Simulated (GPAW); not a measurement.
The system is CuCl.

```
Cu Cl
1.0
     3.91000    0.00000    0.00000
    -1.95500    3.38616    0.00000
     0.00000    0.00000    6.42000
Cu Cl
2 2
Direct
  0.66667 0.33333 0.50000
  0.33333 0.66667 0.00000
  0.66667 0.33333 0.88500
  0.33333 0.66667 0.38500
```

Base run:

- Program: GPAW 26.7.0
- Functional: LDA
- Potentials or basis: the program's PAW data sets (release 1.2.1) made for this functional
- Cutoff: 600 eV
- Basis: pw
- k mesh: 6 × 6 × 4
- Occupations: fermi-dirac, width 0.05 eV
- Spin: no spin polarisation

Its results: band gap on the k mesh 0.30 eV, direct; pressure -8.3 GPa; largest force 0.019 eV/Å.

Question: After a change of settings the same cell gave: band gap on the k mesh 0.30 eV, direct; pressure -9.7 GPa; largest force 0.021 eV/Å. Which change was it?
A. functional from LDA to PBEsol; potentials or basis from the program's PAW data sets (release 1.2.1) made for this functional to PAW data sets generated in the run's folder for this functional
B. cutoff from 600 eV to 450 eV
C. functional from LDA to PBEsol; potentials or basis from the program's PAW data sets (release 1.2.1) made for this functional to PAW data sets generated in the run's folder for this functional; cutoff from 600 eV to 450 eV

Answer: B.

Caveats: with these Cu and Au data sets, volumes or pressures lay over 1.5 % or 2 GPa off other programs in two to four cells of ten; the cutoff is short for stress and forces, so pressures can be off by a GPa or more (some runs).

Run times: 5 timed runs behind this (inputs of 4 atoms) took 27 s to 9.7 min of wall time each (median 1.9 min), on one thread of Arm Neoverse V1 or Arm Neoverse V2. Of these: LDA single point, 27 s; PBEsol single point, 30 s; LDA band structure, 1.9 min; PBEsol band structure, 2 min. Each time covers all that its run computed. The hosts were shared with other jobs, which can slow a run.
